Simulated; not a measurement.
An input for the program (HCl):

run.py

```python
import json

import ase.io
import numpy as np
from ase.calculators.calculator import CalculationFailed, Calculator
from ase.stress import full_3x3_to_voigt_6_stress
from ase.units import GPa

import dft as az

class DftCalculator(Calculator):
    implemented_properties = ["energy", "free_energy", "forces", "stress", "magmom"]

    def calculate(self, atoms, properties, system_changes):
        super().calculate(atoms, properties, system_changes)
        structure = atoms.copy()
        structure.set_constraint()
        structure.set_momenta(None)
        structure.set_masses(None)
        outcome = (
            az.Crystal.from_ase(structure)
            .calculation()
            .basis(xc_grid=2)
            .kpoints(6, 6, 6)
            .functional(exchange="pbe", correlation="pbe", exact_fraction=0.25, screening=0.3)
            .pseudopotentials(kind="paw")
            .scf(tolerance=2e-10)
            .occupations(method="fermi-dirac-dirac", width=0.05)
            .forces()
            .stress()
            .run(threads=2)
        )
        if not outcome.report["converged"]:
            raise CalculationFailed("SCF not converged")
        report = outcome.report
        self.results = {
            "free_energy": report["lagrangian_ev"],
            "energy": report["lagrangian_ev"],
            "forces": np.array(report["forces_ev_ang"]),
            "stress": -GPa * full_3x3_to_voigt_6_stress(report["stress_gpa"]),
            "magmom": report["magnetization_mub"],
        }

np.set_printoptions(precision=5, suppress=True, linewidth=110)
atoms = ase.io.read("POSCAR", format="vasp")
atoms.calc = DftCalculator()
print(f"free energy {atoms.get_potential_energy():.6f} eV")
print("forces (eV/A)", atoms.get_forces(), sep="\n")
print("stress (GPa, Voigt, tension positive)", atoms.get_stress() / GPa, sep="\n")
print(f"moment {atoms.get_magnetic_moment():.4f} muB")
```

File POSCAR:

```
HCl
1.0
   -2.1253690000      2.8741810000      2.1719040000
    2.1253690000     -2.8741810000      2.1719040000
    2.1253690000      2.8741810000     -2.1719040000
Cl H
1 1
Direct
    0.9814760000      0.9814760000      0.0000000000
    0.6865240000      0.6865240000      0.0000000000
```

Potentials or basis: built-in PAW.

Launch:

```console
$ python run.py
```

**Question.** How does this run end?

**Answer.** The run stopped without a result. It printed:

Output:

```text
Traceback (most recent call last):
  File "run.py", line 49, in <module>
  File "run.py", line 29, in calculate
  [frames inside libraries left out]
dft.errors.InputError: .occupations('fermi-dirac-dirac'): not one of fermi_dirac, gaussian, methfessel_paxton, cold, fixed, tetrahedron, tetrahedron_uncorrected, explicit  [scf.occupations.method]
```

Cost: the HSE03 single point behind this (2 atoms in its input) lasted 0.61 s of wall time on 2 threads of Arm Neoverse V2. The host was shared with other jobs. The program was a development build.
